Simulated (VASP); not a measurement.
Write the native input for VASP 6.6.1 that does the following.

| Quantity | Value |
| --- | --- |
| Task | single point |
| Functional | PBEsol |
| Potentials or basis | VASP PAW PBE potentials, release 64 (Rb_sv, Cl) |
| Cutoff | 520 eV |
| k mesh | 3 × 3 × 3 |
| Occupations | gaussian, width 0.01 eV |
| Spin | no spin polarisation |
| Dipole correction | no |
| Further INCAR settings | ALGO = Fast; EDIFF = 1e-06; NBANDS = 15 |

The structure of RbCl lies in POSCAR:

```
RbCl
1.0
    3.9359705100      0.0000000000      0.0000000000
    0.0000000000      3.9359705100      0.0000000000
    0.0000000000      0.0000000000      3.9359705100
Rb Cl
1 1
Direct
    0.0000000000      0.0000000000      0.0000000000
    0.5000000000      0.5000000000      0.5000000000
```

Measurements of this composition are mostly on another form, of space group No. 225.

These files were run (other wordings do the same):

INCAR

```
SYSTEM = RbCl
PREC = Accurate
ENCUT = 520
EDIFF = 1E-6
ISMEAR = 0
SIGMA = 0.01
LREAL = .False.
LASPH = .True.
NELM = 100
ALGO = Fast
ISIF = 2
LWAVE = .False.
LCHARG = .True.
GGA = PS
LELF = .True.
LVHAR = .True.
NBANDS = 15
```

KPOINTS

```
regular mesh
0
Gamma
  3 3 3
  0 0 0
```

Potentials or basis: VASP PAW PBE potentials, release 64 (Rb_sv, Cl).

Launch:

```sh
$ cat potpaw_PBE.64/Rb_sv/POTCAR potpaw_PBE.64/Cl/POTCAR > POTCAR
$ mpirun -np 1 vasp_std > vasp.out
```

It gave:

```yaml
Pressure: -0.6 GPa
Band_gap_on_the_k_mesh: 4.85 eV, indirect (least direct gap 4.86 eV)
```

Caveat: the k mesh is coarse (spacing up to 0.53 Å⁻¹), so the values aren't converged; the PAW data sets were made with another functional, which shifts forces and pressure a little.

Run time: 5.6 s on 1 thread of AMD EPYC 9R45 (Zen 5), on a shared host, peak memory 0.12 GiB.
